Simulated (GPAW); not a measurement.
Runs of GPAW 26.7.0 on Ti. It takes space group P6_3/mmc (No. 194, hexagonal). Conventional cell: a = 2.950 Å, b = 2.950 Å, c = 4.680 Å, α = 90.00°, β = 90.00°, γ = 120.00°. Ti (site symmetry -6m2) has 12 Ti at 2.89 to 2.95 Å as nearest neighbours. 

```tsv
task	level	potentials or basis	cell	k mesh	smearing	smearing order	k mesh for the DOS	dos width	optimizer	fmax	gap on the mesh (eV)	pressure (GPa)	relaxed volume (Å³/atom)
density of states	PBEsol+D3(BJ)	PAW data sets generated in the run's folder for this functional, pw	as given	10 × 10 × 6	methfessel-paxton 0.1 eV	1	15 × 15 × 9	0.2 eV	-	-	none	-11.6	-
single point	PBE	GPAW PAW data sets (gpaw-data 1.2.1), pw	as given	10 × 10 × 6	gaussian 0.013 eV	-	-	-	-	-	none	-2.0	-
relaxation of cell and atoms	r2SCAN+D3(BJ)	GPAW PAW data sets (gpaw-data 1.2.1), pw	relaxed	7 × 7 × 4	fermi-dirac 0.05 eV	-	-	-	FIRE	0.05 eV/Å	none	-0.1	16.90
band structure	revPBE	the program's PAW data sets (release 1.2.1) made for this functional, pw	as given	10 × 10 × 6	fermi-dirac 0.05 eV	-	-	-	-	-	-	(a)	-
relaxation of cell and atoms	RPBE+D4	the program's PAW data sets (release 1.2.1) made for this functional, pw	relaxed	10 × 10 × 6	fermi-dirac 0.05 eV	-	-	-	BFGS	0.02 eV/Å	none	0.0	17.30
relaxation of cell and atoms	AM05+D4	PAW data sets generated in the run's folder for this functional, pw	relaxed	7 × 7 × 4	fermi-dirac 0.05 eV	-	-	-	FIRE	0.02 eV/Å	none	-0.1	(b)
relaxation of cell and atoms	BLYP+D3(BJ)	PAW data sets generated in the run's folder for this functional, pw	relaxed	10 × 10 × 6	fermi-dirac 0.05 eV	-	-	-	LBFGS	0.02 eV/Å	none	-0.1	15.57
single point	PBE	GPAW PAW data sets (gpaw-data 1.2.1), pw	as given	10 × 10 × 6	gaussian 0.022 eV	-	-	-	-	-	none	-2.0	-
```

Alike in all rows: no spin polarisation; cutoff (eV) 600.

Task: Fill in the values left out.

Result: (a) 0.3; (b) 16.58.

Caveats: pairwise dispersion overbinds metals, which lowers pressure and volume (some runs); the real-space grid changes only in steps as the cell moves (some runs); this smearing can pin the Fermi level at a band edge (some runs); the PAW data sets were made with another functional, which shifts forces and pressure a little (some runs); the volume moved by -12 % from the deposited cell, more than functionals usually miss (some runs).

A k mesh can miss the band edges.

A gap of «none» marks a metal or a gap under the smearing width.

Not every run made on this cell is shown here.

Run times: 8 timed runs behind this (inputs of 2 atoms) took 41 s to 3.5 min of wall time each (median 2 min), on one thread of AMD EPYC 7R43 (Zen 3) or Arm Neoverse V1. Among them: PBE single point (2 runs), 41 to 43 s each; revPBE band structure, 61 s; RPBE+D4 cell relaxation, 1.8 min; BLYP+D3(BJ) cell relaxation, 2.2 min; AM05+D4 cell relaxation, 2.8 min; r2SCAN+D3(BJ) cell relaxation, 3.5 min. This isn't a like-for-like benchmark. The hosts were shared, so the times are rough.
